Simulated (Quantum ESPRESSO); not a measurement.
Crystal: CuCl2.

```xyz
3
Lattice="4.5206 0.0000 0.0000 0.0000 4.5206 0.0000 0.0000 0.0000 4.3177" Properties=species:S:1:pos:R:3 pbc="T T T"
Cu    0.0000    0.0000    0.0000
Cl    0.0000    2.2603    0.0000
Cl    2.2603    0.0000    0.0000
```

Measurements of this composition are mostly on another form, of space group No. 12.

Base run:

* Program: Quantum ESPRESSO 7.5
* Functional: LDA
* Potentials or basis: GBRV 1.5 LDA
* Cutoff: 762 eV
* Density cutoff: 6095 eV
* k mesh: 6 × 6 × 6
* Occupations: fermi-dirac, width 0.05 eV
* Spin: no spin polarisation

Its results: band gap on the k mesh none (metal or under the smearing width); pressure -3.3 GPa.

Q: The run is repeated on the same cell with these changes: functional from LDA to PBEsol; potentials or basis from GBRV 1.5 LDA to GBRV 1.5 PBEsol. What comes out?

A: Band gap on the k mesh none (metal or under the smearing width); pressure -1.7 GPa.

Caveats: an odd number of electrons without spin polarisation forces a metal; a magnetic or distorted state may lie lower; the run has no spin polarisation; semilocal functionals often make such compounds metallic where correlation or magnetic order opens a gap, which also shifts bond lengths; some levels on the path didn't converge (some runs); this functional lacks dispersion, which binds the layers, so the pressure and a relaxed spacing across them are unreliable (some runs).

Wall times with 3 atoms in the input: PBEsol single point, 71 s; LDA band structure, 2.3 min. They ran on 2 MPI ranks of Intel Xeon Platinum 8375C (Ice Lake). The times give a sense of scale, and aren't a controlled comparison. The hosts were shared, so the times are rough.
